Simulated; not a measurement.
**Nb3Si: pressure against volume**

Aim: scale the cell of Nb3Si up and down at fixed shape and fractional positions, and get the equilibrium volume and bulk modulus with LAPW, PAW and all-electron datasets made for the crystal.

Program: an electronic-structure code. Level of theory: DFT LDA, scalar-relativistic. These are calculated values, not measurements.

## Step 1: The system as given

Symmetry: Pm-3m, No. 221, cubic system. The conventional cell has a = 4.220 Å, b = 4.220 Å, c = 4.220 Å, α = 90.00°, β = 90.00°, γ = 90.00°. Around Nb (site symmetry 4/mmm) lie 8 Nb at 2.98 Å and 4 Si at 2.98 Å. Around Si (site symmetry m-3m) lie 12 Nb at 2.98 Å.

Structure file:

```
Nb Si
1.0
     4.22000    0.00000    0.00000
     0.00000    4.22000    0.00000
     0.00000    0.00000    4.22000
Nb Si
3 1
Direct
  0.00000 0.50000 0.50000
  0.50000 0.00000 0.50000
  0.50000 0.50000 0.00000
  0.00000 0.00000 0.00000
```

Atoms are numbered in the order of the input: Nb1, Nb2, Nb3, Si4.

## Step 2: Volume × 0.94, LAPW

input.yaml

```yaml
crystal:
  lattice:
    - [4.1338533788, 0.0, 0.0]
    - [0.0, 4.1338533788, 0.0]
    - [0.0, 0.0, 4.1338533788]
  atoms:
    - { symbol: Nb, position: [0.0, 0.5, 0.5] }
    - { symbol: Nb, position: [0.5, 0.0, 0.5] }
    - { symbol: Nb, position: [0.5, 0.5, 0.0] }
    - { symbol: Si, position: [0.0, 0.0, 0.0] }
kpoints:
  mp_grid: { grid: [8, 8, 8] }
  band_path:
    path:
      - [0.0, 0.0, 0.0]
      - [0.0, 0.5, 0.0]
      - [0.5, 0.5, 0.0]
      - [0.0, 0.0, 0.0]
      - [0.5, 0.5, 0.5]
      - [0.0, 0.5, 0.0]
      - [0.5, 0.5, 0.5]
      - [0.5, 0.5, 0.0]
    npoints: 5
scf:
  occupations: { method: fermi_dirac, width: 0.05 }
hamiltonian:
  xc: lda
  pseudopotentials: { kind: all_electron, lapw: { basis_error: 0.001 } }
output:
  forces: true
  stress: true
  eigenvalues: true
```

On the command line:

```console
$ dft run input.yaml --threads 1 --pin off --max-ram 4096MiB --backend cpu --events-out ev --progress --plain --runs-dir out
```

Standard output (excerpt; [...] marks lines left out):

```text
LAPW: plane waves up to 7.423 Å⁻¹, error target 1.0e-3 eV per atom; small_component_spin mean_spin; Si in spheres of 1.462 Å, 12 of its electrons in bands, Dirac shells []; Nb in spheres of 1.462 Å, 29 of its electrons in bands, Dirac shells []
[...]
Pseudopotentials: kind: all_electron
Pseudopotential: Nb, LAPW, valence charge 29, Koelling and Harmon's equation, gaussian nucleus
Pseudopotential: Si, LAPW, valence charge 12, Koelling and Harmon's equation, gaussian nucleus
Functional definition: SPW92
[...]
Crystal: 4 atoms, lattice volume = 70.642 Å³
Basis set: ecut = 209.91312380432436 eV, 461 PW (Γ), exchange–correlation at level 2
Bands: 60, of which v1, the nominal top of the filled ones, is band 50 counted from 1 (49 counted from 0)
Symmetry: 48 space group operations
Space group: Pm-3m (ITA 221), of the structure as read, at distance tolerance 4.1e-5 Å
k-points: 35 of 512
[...]
SCF iter   1: F=—  HF=-319376.258998 eV  |F-HF|=—  |Δ(HF+E_count)|=         —  Δρ=4.31e-2  dr2=1.48e0  ethr=1.49e-3  ⟨swp⟩=2.0  Hψ=12920  notcnv=0
[...]
the basis was enlarged: its passes take 880.2 KiB over the memory plan, 1 of 1 planned eigensolver slots
[...]
SCF iter  11: F=-319374.398637 eV  HF=-319374.398637 eV  |F-HF|=1.04e-8  |Δ(HF+E_count)|=   6.76e-8  Δρ=3.43e-6  dr2=1.25e-8  ethr=1.04e-10  ⟨swp⟩=2.0  Hψ=6338  notcnv=0
[...]
NSCF: frozen V_eff on 36 k-points
SCF converged after 11 iterations
Free energy (F): -319374.398637 eV
[...]
E sigma→0 (E₀):  -319374.377911 eV
Entropy (-TS):   -0.041452 eV (-10.363 meV/atom)
Fermi energy:    17.541356 eV
[...]
--- Forces (eV/Å), atoms counted from 1 ---
  atom   1  Nb     0.00000000    -0.00000000    -0.00000000
  atom   2  Nb     0.00000000    -0.00000000     0.00000000
  atom   3  Nb     0.00000000    -0.00000000     0.00000000
  atom   4  Si    -0.00000000     0.00000000    -0.00000000
[...]
--- Stress (GPa, compression-positive) ---
      -15.816970       0.000000       0.000000
        0.000000     -15.816970       0.000000
        0.000000       0.000000     -15.816970
  P = ⅓ Tr σ = -15.8170 GPa (-158.170 kbar)
--- Band table (eV; the first three rows and the last of 35) ---
[...]
```

It took 60 s on 1 thread of Arm Neoverse V1, shared host; peak memory 0.49 GiB.

Read from it: pressure -15.82 GPa; no gap.

## Step 3: Volume × 0.94, PAW

input.yaml

```yaml
crystal:
  lattice:
    - [4.1338533788, 0.0, 0.0]
    - [0.0, 4.1338533788, 0.0]
    - [0.0, 0.0, 4.1338533788]
  atoms:
    - { symbol: Nb, position: [0.0, 0.5, 0.5] }
    - { symbol: Nb, position: [0.5, 0.0, 0.5] }
    - { symbol: Nb, position: [0.5, 0.5, 0.0] }
    - { symbol: Si, position: [0.0, 0.0, 0.0] }
kpoints:
  mp_grid: { grid: [8, 8, 8] }
scf:
  occupations: { method: fermi_dirac, width: 0.05 }
hamiltonian:
  xc: lda
  pseudopotentials: { kind: paw }
output:
  forces: true
  stress: true
  eigenvalues: true
  efg: { contact_densities: true }
  write_density: true
  write_potential: true
  elf: true
  volumetric_format: npy
```

On the command line:

```console
$ dft run input.yaml --threads 1 --pin off --max-ram 4096MiB --backend cpu --events-out ev --progress --plain --runs-dir out
```

Standard output (excerpt; [...] marks lines left out):

```text
Nb: output.efg is read without spin–orbit coupling, which moves field gradients at and beside such atoms by some per cent and up to a factor of two; PAW files take it under magnetization.noncollinear and magnetization.spin_orbit
[...]
Pseudopotentials: kind: paw
Pseudopotential: Nb, paw, valence charge 13, recommended cutoff 420 eV (normal)
Pseudopotential: Si, paw, valence charge 4, recommended cutoff 420 eV (normal)
[... 1 set-up line as earlier in the session ...]
[...]
Crystal: 4 atoms, lattice volume = 70.642 Å³
Basis set: ecut = 420 eV, 1357 PW (Γ)
Bands: 26, of which v1, the nominal top of the filled ones, is band 22 counted from 1 (21 counted from 0)
[... 2 set-up lines as earlier in the session ...]
k-points: 35 of 512
[...]
--- Stress (GPa, compression-positive) ---
      -15.807618       0.000000       0.000000
       -0.000000     -15.807618       0.000000
       -0.000000       0.000000     -15.807618
  P = ⅓ Tr σ = -15.8076 GPa (-158.076 kbar)
--- PAW observables at the nuclei: V_zz in 10²¹ V/m², potentials from the cell's mean, atoms counted from 1 ---
  atom   1  Nb V_zz =    -7.043285   η = 0.0000   by run symmetry: allowed
            electrostatic potential = -6142.717270 V   contact ρ = 538578.708838 e/Å³
  atom   2  Nb V_zz =    -7.043285   η = 0.0000   by run symmetry: allowed
            electrostatic potential = -6142.717270 V   contact ρ = 538578.708838 e/Å³
  atom   3  Nb V_zz =    -7.043285   η = 0.0000   by run symmetry: allowed
            electrostatic potential = -6142.717270 V   contact ρ = 538578.708838 e/Å³
  atom   4  Si V_zz =    +0.000000   η = 0.0000   by run symmetry: forbidden
            electrostatic potential = -1368.578463 V   contact ρ = 12690.159390 e/Å³
--- Band table (eV; the first three rows and the last of 35) ---
[... band rows left out ...]
[...]
```

Run time: 6.2 s. Hardware: 1 thread of Arm Neoverse V1, shared host; peak memory 0.39 GiB.

Read from it: pressure -15.81 GPa; no gap; Vzz Nb1 -7.04 (η = 0.00), Si4 0 (by symmetry or below 0.004) (10²¹ V/m²).

## Step 4: Volume × 0.94, crystal datasets

Changes to input.yaml since step 3:

```diff
@@ -16,3 +16,3 @@
   xc: lda
-  pseudopotentials: { kind: paw }
+  pseudopotentials: { kind: all_electron, datasets: crystal }
 output:
@@ -22,5 +22 @@
   efg: { contact_densities: true }
-  write_density: true
-  write_potential: true
-  elf: true
-  volumetric_format: npy
```

On the command line:

```console
$ dft run input.yaml --threads 1 --pin off --max-ram 4096MiB --backend cpu --events-out ev --progress --plain --runs-dir out
```

Standard output (excerpt; [...] marks lines left out):

```text
[...]
band count auto-derived: 35 (N_el = 43.0; filled up to band 22; 26 by the electrons, moments and atoms)
Nb: output.efg is read without spin–orbit coupling, which moves field gradients at and beside such atoms by some per cent and up to a factor of two; PAW files take it under magnetization.noncollinear and magnetization.spin_orbit
[...]
[... 1 set-up line as earlier in the session ...]
Pseudopotential: Nb, paw, valence charge 13, recommended cutoff 260 eV (normal), Koelling and Harmon's equation, gaussian nucleus
Pseudopotential: Si, paw, valence charge 4, recommended cutoff 260 eV (normal), Koelling and Harmon's equation, gaussian nucleus
[... 1 set-up line as earlier in the session ...]
[...]
Crystal: 4 atoms, lattice volume = 70.642 Å³
Basis set: ecut = 260 eV, 691 PW (Γ)
Bands: 35, of which v1, the nominal top of the filled ones, is band 22 counted from 1 (21 counted from 0)
[... 1 set-up line as earlier in the session ...]
[...]
--- Stress (GPa, compression-positive) ---
      -15.814040       0.000000       0.000000
       -0.000000     -15.814040      -0.000000
        0.000000       0.000000     -15.814040
  P = ⅓ Tr σ = -15.8140 GPa (-158.140 kbar)
--- PAW observables at the nuclei: V_zz in 10²¹ V/m², potentials from the cell's mean, atoms counted from 1 ---
  atom   1  Nb V_zz =    -7.237419   η = 0.0000   by run symmetry: allowed
            electrostatic potential = -6138.652675 V   contact ρ = 538627.722673 e/Å³
  atom   2  Nb V_zz =    -7.237419   η = -0.0000   by run symmetry: allowed
            electrostatic potential = -6138.652675 V   contact ρ = 538627.722674 e/Å³
  atom   3  Nb V_zz =    -7.237419   η = 0.0000   by run symmetry: allowed
            electrostatic potential = -6138.652674 V   contact ρ = 538627.722665 e/Å³
  atom   4  Si V_zz =    -0.000000   η = 0.0000   by run symmetry: forbidden
            electrostatic potential = -1365.480287 V   contact ρ = 12698.957799 e/Å³
--- Band table (eV; the first three rows and the last of 35) ---
[...]
```

Wall time 15 s (1 thread of Arm Neoverse V1, shared host); peak memory 0.51 GiB.

Result: pressure -15.81 GPa; no gap; Vzz Nb1 -7.24 (η = 0.00), Si4 0 (by symmetry or below 0.004) (10²¹ V/m²).

## Step 5: Volume × 0.98, LAPW

input.yaml

```yaml
crystal:
  lattice:
    - [4.191676999, 0.0, 0.0]
    - [0.0, 4.191676999, 0.0]
    - [0.0, 0.0, 4.191676999]
  atoms:
    - { symbol: Nb, position: [0.0, 0.5, 0.5] }
    - { symbol: Nb, position: [0.5, 0.0, 0.5] }
    - { symbol: Nb, position: [0.5, 0.5, 0.0] }
    - { symbol: Si, position: [0.0, 0.0, 0.0] }
kpoints:
  mp_grid: { grid: [8, 8, 8] }
  band_path:
    path:
      - [0.0, 0.0, 0.0]
      - [0.0, 0.5, 0.0]
      - [0.5, 0.5, 0.0]
      - [0.0, 0.0, 0.0]
      - [0.5, 0.5, 0.5]
      - [0.0, 0.5, 0.0]
      - [0.5, 0.5, 0.5]
      - [0.5, 0.5, 0.0]
    npoints: 5
scf:
  occupations: { method: fermi_dirac, width: 0.05 }
hamiltonian:
  xc: lda
  pseudopotentials: { kind: all_electron, lapw: { basis_error: 0.001 } }
output:
  forces: true
  stress: true
  eigenvalues: true
```

On the command line:

```console
$ dft run input.yaml --threads 1 --pin off --max-ram 4096MiB --backend cpu --events-out ev --progress --plain --runs-dir out
```

Standard output (excerpt; [...] marks lines left out):

```text
LAPW: plane waves up to 7.315 Å⁻¹, error target 1.0e-3 eV per atom; small_component_spin mean_spin; Si in spheres of 1.482 Å, 12 of its electrons in bands, Dirac shells []; Nb in spheres of 1.482 Å, 23 of its electrons in bands, Dirac shells []
[...]
[... 1 set-up line as earlier in the session ...]
Pseudopotential: Nb, LAPW, valence charge 23, Koelling and Harmon's equation, gaussian nucleus
[... 2 set-up lines as earlier in the session ...]
[...]
Crystal: 4 atoms, lattice volume = 73.648 Å³
Basis set: ecut = 203.84987433788763 eV, 461 PW (Γ), exchange–correlation at level 2
Bands: 49, of which v1, the nominal top of the filled ones, is band 41 counted from 1 (40 counted from 0)
[... 1 set-up line as earlier in the session ...]
Space group: Pm-3m (ITA 221), of the structure as read, at distance tolerance 4.2e-5 Å
k-points: 35 of 512
[...]
SCF iter  11: F=-319374.053203 eV  HF=-319374.053203 eV  |F-HF|=5.24e-9  |Δ(HF+E_count)|=   4.59e-8  Δρ=2.75e-6  dr2=7.80e-9  ethr=8.56e-11  ⟨swp⟩=2.0  Hψ=5253  notcnv=0
[...]
NSCF: frozen V_eff on 36 k-points
SCF converged after 11 iterations
Free energy (F): -319374.053203 eV
[...]
E sigma→0 (E₀):  -319374.031850 eV
Entropy (-TS):   -0.042707 eV (-10.677 meV/atom)
Fermi energy:    16.704070 eV
[...]
--- Forces (eV/Å), atoms counted from 1 ---
  atom   1  Nb     0.00000000    -0.00000000    -0.00000000
  atom   2  Nb    -0.00000000    -0.00000000     0.00000000
  atom   3  Nb    -0.00000000     0.00000000    -0.00000000
  atom   4  Si    -0.00000000    -0.00000000     0.00000000
[...]
--- Stress (GPa, compression-positive) ---
      -20.804138       0.000000       0.000000
        0.000000     -20.804138       0.000000
        0.000000       0.000000     -20.804138
  P = ⅓ Tr σ = -20.8041 GPa (-208.041 kbar)
--- Band table (eV; the first three rows and the last of 35) ---
[...]
```

Run time: 49 s. Hardware: 1 thread of Arm Neoverse V1, shared host; peak memory 0.46 GiB.

Result: pressure -20.80 GPa; no gap.

## Step 6: Volume × 0.98, PAW

input.yaml

```yaml
crystal:
  lattice:
    - [4.191676999, 0.0, 0.0]
    - [0.0, 4.191676999, 0.0]
    - [0.0, 0.0, 4.191676999]
  atoms:
    - { symbol: Nb, position: [0.0, 0.5, 0.5] }
    - { symbol: Nb, position: [0.5, 0.0, 0.5] }
    - { symbol: Nb, position: [0.5, 0.5, 0.0] }
    - { symbol: Si, position: [0.0, 0.0, 0.0] }
kpoints:
  mp_grid: { grid: [8, 8, 8] }
scf:
  occupations: { method: fermi_dirac, width: 0.05 }
hamiltonian:
  xc: lda
  pseudopotentials: { kind: paw }
output:
  forces: true
  stress: true
  eigenvalues: true
  efg: { contact_densities: true }
  write_density: true
  write_potential: true
  elf: true
  volumetric_format: npy
```

On the command line:

```console
$ dft run input.yaml --threads 1 --pin off --max-ram 4096MiB --backend cpu --events-out ev --progress --plain --runs-dir out
```

Standard output (excerpt; [...] marks lines left out):

```text
Nb: output.efg is read without spin–orbit coupling, which moves field gradients at and beside such atoms by some per cent and up to a factor of two; PAW files take it under magnetization.noncollinear and magnetization.spin_orbit
[...]
[... 4 set-up lines as earlier in the session ...]
[...]
Crystal: 4 atoms, lattice volume = 73.648 Å³
Basis set: ecut = 420 eV, 1419 PW (Γ)
Bands: 26, of which v1, the nominal top of the filled ones, is band 22 counted from 1 (21 counted from 0)
[... 2 set-up lines as earlier in the session ...]
k-points: 35 of 512
[...]
--- Stress (GPa, compression-positive) ---
      -20.796766      -0.000000       0.000000
       -0.000000     -20.796766       0.000000
        0.000000       0.000000     -20.796766
  P = ⅓ Tr σ = -20.7968 GPa (-207.968 kbar)
--- PAW observables at the nuclei: V_zz in 10²¹ V/m², potentials from the cell's mean, atoms counted from 1 ---
  atom   1  Nb V_zz =    -7.599624   η = 0.0000   by run symmetry: allowed
            electrostatic potential = -6141.718380 V   contact ρ = 538577.575706 e/Å³
  atom   2  Nb V_zz =    -7.599624   η = 0.0000   by run symmetry: allowed
            electrostatic potential = -6141.718380 V   contact ρ = 538577.575706 e/Å³
  atom   3  Nb V_zz =    -7.599624   η = 0.0000   by run symmetry: allowed
            electrostatic potential = -6141.718380 V   contact ρ = 538577.575706 e/Å³
  atom   4  Si V_zz =    -0.000000   η = 0.0000   by run symmetry: forbidden
            electrostatic potential = -1367.568893 V   contact ρ = 12690.551784 e/Å³
--- Band table (eV; the first three rows and the last of 35) ---
[... band rows left out ...]
[...]
```

It took 6.3 s on 1 thread of Arm Neoverse V1, shared host; peak memory 0.39 GiB.

In short: pressure -20.80 GPa; no gap; Vzz Nb1 -7.60 (η = 0.00), Si4 0 (by symmetry or below 0.004) (10²¹ V/m²).

## Step 7: Volume × 0.98, crystal datasets

Changes to input.yaml since step 6:

```diff
@@ -16,3 +16,3 @@
   xc: lda
-  pseudopotentials: { kind: paw }
+  pseudopotentials: { kind: all_electron, datasets: crystal }
 output:
@@ -22,5 +22 @@
   efg: { contact_densities: true }
-  write_density: true
-  write_potential: true
-  elf: true
-  volumetric_format: npy
```

On the command line:

```console
$ dft run input.yaml --threads 1 --pin off --max-ram 4096MiB --backend cpu --events-out ev --progress --plain --runs-dir out
```

Standard output (excerpt; [...] marks lines left out):

```text
[...]
band count auto-derived: 35 (N_el = 43.0; filled up to band 22; 26 by the electrons, moments and atoms)
Nb: output.efg is read without spin–orbit coupling, which moves field gradients at and beside such atoms by some per cent and up to a factor of two; PAW files take it under magnetization.noncollinear and magnetization.spin_orbit
[...]
[... 4 set-up lines as earlier in the session ...]
[...]
Crystal: 4 atoms, lattice volume = 73.648 Å³
Basis set: ecut = 260 eV, 739 PW (Γ)
Bands: 35, of which v1, the nominal top of the filled ones, is band 22 counted from 1 (21 counted from 0)
[... 1 set-up line as earlier in the session ...]
[...]
--- Stress (GPa, compression-positive) ---
      -20.802064      -0.000000       0.000000
       -0.000000     -20.802064       0.000000
        0.000000       0.000000     -20.802064
  P = ⅓ Tr σ = -20.8021 GPa (-208.021 kbar)
--- PAW observables at the nuclei: V_zz in 10²¹ V/m², potentials from the cell's mean, atoms counted from 1 ---
  atom   1  Nb V_zz =    -7.810268   η = 0.0000   by run symmetry: allowed
            electrostatic potential = -6137.667963 V   contact ρ = 538626.616942 e/Å³
  atom   2  Nb V_zz =    -7.810268   η = -0.0000   by run symmetry: allowed
            electrostatic potential = -6137.667963 V   contact ρ = 538626.616946 e/Å³
  atom   3  Nb V_zz =    -7.810268   η = 0.0000   by run symmetry: allowed
            electrostatic potential = -6137.667964 V   contact ρ = 538626.616948 e/Å³
  atom   4  Si V_zz =    -0.000000   η = 0.0000   by run symmetry: forbidden
            electrostatic potential = -1364.518941 V   contact ρ = 12699.349118 e/Å³
--- Band table (eV; the first three rows and the last of 35) ---
[...]
```

Run time: 15 s. Hardware: 1 thread of Arm Neoverse V1, shared host; peak memory 0.51 GiB.

Result: pressure -20.80 GPa; no gap; Vzz Nb1 -7.81 (η = 0.00), Si4 0 (by symmetry or below 0.004) (10²¹ V/m²).

## Step 8: Volume × 1.01, LAPW

input.yaml

```yaml
crystal:
  lattice:
    - [4.2340200365, 0.0, 0.0]
    - [0.0, 4.2340200365, 0.0]
    - [0.0, 0.0, 4.2340200365]
  atoms:
    - { symbol: Nb, position: [0.0, 0.5, 0.5] }
    - { symbol: Nb, position: [0.5, 0.0, 0.5] }
    - { symbol: Nb, position: [0.5, 0.5, 0.0] }
    - { symbol: Si, position: [0.0, 0.0, 0.0] }
kpoints:
  mp_grid: { grid: [8, 8, 8] }
  band_path:
    path:
      - [0.0, 0.0, 0.0]
      - [0.0, 0.5, 0.0]
      - [0.5, 0.5, 0.0]
      - [0.0, 0.0, 0.0]
      - [0.5, 0.5, 0.5]
      - [0.0, 0.5, 0.0]
      - [0.5, 0.5, 0.5]
      - [0.5, 0.5, 0.0]
    npoints: 5
scf:
  occupations: { method: fermi_dirac, width: 0.05 }
hamiltonian:
  xc: lda
  pseudopotentials: { kind: all_electron, lapw: { basis_error: 0.001 } }
output:
  forces: true
  stress: true
  eigenvalues: true
```

On the command line:

```console
$ dft run input.yaml --threads 1 --pin off --max-ram 4096MiB --backend cpu --events-out ev --progress --plain --runs-dir out
```

Standard output (excerpt; [...] marks lines left out):

```text
LAPW: plane waves up to 7.237 Å⁻¹, error target 1.0e-3 eV per atom; small_component_spin mean_spin; Si in spheres of 1.497 Å, 12 of its electrons in bands, Dirac shells []; Nb in spheres of 1.497 Å, 23 of its electrons in bands, Dirac shells []
[...]
[... 4 set-up lines as earlier in the session ...]
[...]
Crystal: 4 atoms, lattice volume = 75.903 Å³
Basis set: ecut = 199.5439004078285 eV, 461 PW (Γ), exchange–correlation at level 2
Bands: 49, of which v1, the nominal top of the filled ones, is band 41 counted from 1 (40 counted from 0)
[... 2 set-up lines as earlier in the session ...]
k-points: 35 of 512
[...]
SCF iter  11: F=-319373.738545 eV  HF=-319373.738545 eV  |F-HF|=2.97e-9  |Δ(HF+E_count)|=   4.27e-8  Δρ=2.69e-6  dr2=7.07e-9  ethr=8.14e-11  ⟨swp⟩=2.0  Hψ=5254  notcnv=0
[...]
NSCF: frozen V_eff on 36 k-points
SCF converged after 11 iterations
Free energy (F): -319373.738545 eV
[...]
E sigma→0 (E₀):  -319373.716613 eV
Entropy (-TS):   -0.043864 eV (-10.966 meV/atom)
Fermi energy:    16.118087 eV
[...]
--- Forces (eV/Å), atoms counted from 1 ---
  atom   1  Nb     0.00000000    -0.00000000     0.00000000
  atom   2  Nb     0.00000000    -0.00000000    -0.00000000
  atom   3  Nb     0.00000000    -0.00000000     0.00000000
  atom   4  Si    -0.00000000     0.00000000     0.00000000
[...]
--- Stress (GPa, compression-positive) ---
      -23.824494       0.000000      -0.000000
        0.000000     -23.824494       0.000000
       -0.000000       0.000000     -23.824494
  P = ⅓ Tr σ = -23.8245 GPa (-238.245 kbar)
--- Band table (eV; the first three rows and the last of 35) ---
[...]
```

It took 49 s on 1 thread of Arm Neoverse V1, shared host; peak memory 0.46 GiB.

Read from it: pressure -23.82 GPa; no gap.

[end of part 1 of 2]
